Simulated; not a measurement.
The system is EuGe2.

```
Eu Ge
1.0
     4.35825    0.00000    0.00000
    -2.17913    3.77436    0.00000
     0.00000    0.00000    4.29063
Eu Ge
1 2
Direct
  0.00000 0.00000 0.00000
  0.33333 0.66667 0.48427
  0.66667 0.33333 0.51573
```

The cell comes from a database or a generator and needn't be the stable form of this composition.

Base run:

| Property | Result |
| --- | --- |
| Program | unnamed code |
| Functional | r2SCAN |
| Potentials or basis | built-in PAW |
| Cutoff | 500 eV |
| Density cutoff | 2000 eV |
| k mesh | 5 × 5 × 5 |
| Occupations | fermi-dirac, width 0.05 eV |
| Spin | collinear spin, ferromagnetic start |
| Starting moments | [7.0, 0.0, 0.0] μB |
| Hubbard terms | Eu f U = 2 eV |

Its results: band gap on the k mesh none (metal or under the smearing width); pressure 1.0 GPa; net moment 6.98 μB per cell; site moments Eu +6.86; Ge -0.02 μB.

The run is repeated on the same cell with these changes: hubbard terms from Eu f U = 2 eV to none; hubbard projectors from ortho-atomic (the default) to none. What comes out?

Band gap on the k mesh none (metal or under the smearing width); pressure 0.2 GPa; net moment 6.88 μB per cell; site moments Eu +6.79; Ge -0.03 μB.

Caveats: the magnetic or orbital state may not be the lowest; spin-orbit coupling is left out, which moves the levels of the heavy elements; the PAW data sets come from PBE, with cores solved anew for the run's functional, which leaves a small shift of forces and pressure; the density of states is complete only up to the lowest level of the last band computed; without U or exact exchange the f levels are misplaced, which can close gaps and shift moments and volumes (some runs).

Not every run made on this cell is shown here.

Run times: of two timed runs behind this (inputs of 3 atoms), the shorter took 17 s of wall time and the longer 20 s, on 2 threads of Intel Xeon Platinum 8488C (Sapphire Rapids). Launch command: `dft run input.yaml --threads 2 --pin off --max-ram 5632MiB --backend cpu --events-out ev --progress --plain --runs-dir out`. The hosts were shared, and the program was a development build.
